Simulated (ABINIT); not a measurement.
The system is MnPt.

```xyz
2
Lattice="2.8300 0.0000 0.0000 0.0000 2.8300 0.0000 0.0000 0.0000 3.6600" Properties=species:S:1:pos:R:3 pbc="T T T"
Pt    1.4150    1.4150    1.8300
Mn    0.0000    0.0000    0.0000
```

```yaml
Program: ABINIT 10.8.3 (patched build)
Task: relaxation of cell and atoms
Functional: LDA
Potentials_or_basis: JTH PAW LDA v2.0
Cutoff: 707 eV
k_mesh: 5 × 5 × 4
Occupations: fermi-dirac, width 0.05 eV
Spin: collinear spin, ferromagnetic start
Starting_moments: "[0.0, 4.0] μB"
```

At the start: pressure -10.3 GPa; volume 14.66 Å³/atom.

Question: Where does the relaxation end?

Answer: Over 6 steps the energy falls by 61.9 meV/atom and the volume is 13.92 Å³/atom (-5.0 %); space group P4/mmm (No. 123, to 0.05 Å); moment 4.19 μB per cell.

Step by step:
| step | energy change (eV) | largest force (eV/Å) | pressure (GPa) | volume (Å³) |
| --- | --- | --- | --- | --- |
| 1 | 0.0000 | 0.0000 | -10.32 | 29.31 |
| 2 | -0.0604 | 0.0000 | -5.18 | 28.40 |
| 3 | -0.0951 | 0.0000 | 3.20 | 27.26 |
| 4 | -0.1031 | 0.0000 | 2.44 | 27.36 |
| 5 | -0.1229 | 0.0000 | 0.94 | 27.68 |
| 6 | -0.1239 | 0.0000 | 0.09 | 27.84 |

Final structure:
```
Pt Mn
1.0
     2.87568    0.00000    0.00000
     0.00000    2.87568    0.00000
     0.00000    0.00000    3.36684
Pt Mn
1 1
Cartesian
  1.4378 1.4378 1.6834
  0.0000 0.0000 0.0000
```

Caveat: the k mesh is coarse (spacing up to 0.44 Å⁻¹), so the values aren't converged.

Timing: a run of the LDA cell relaxation behind this (2 atoms in its input) needed 5.4 min of wall time on one thread of Arm Neoverse V1. Launch command: `abinit run.abi > log 2>&1`. The host was shared, so the time is rough.
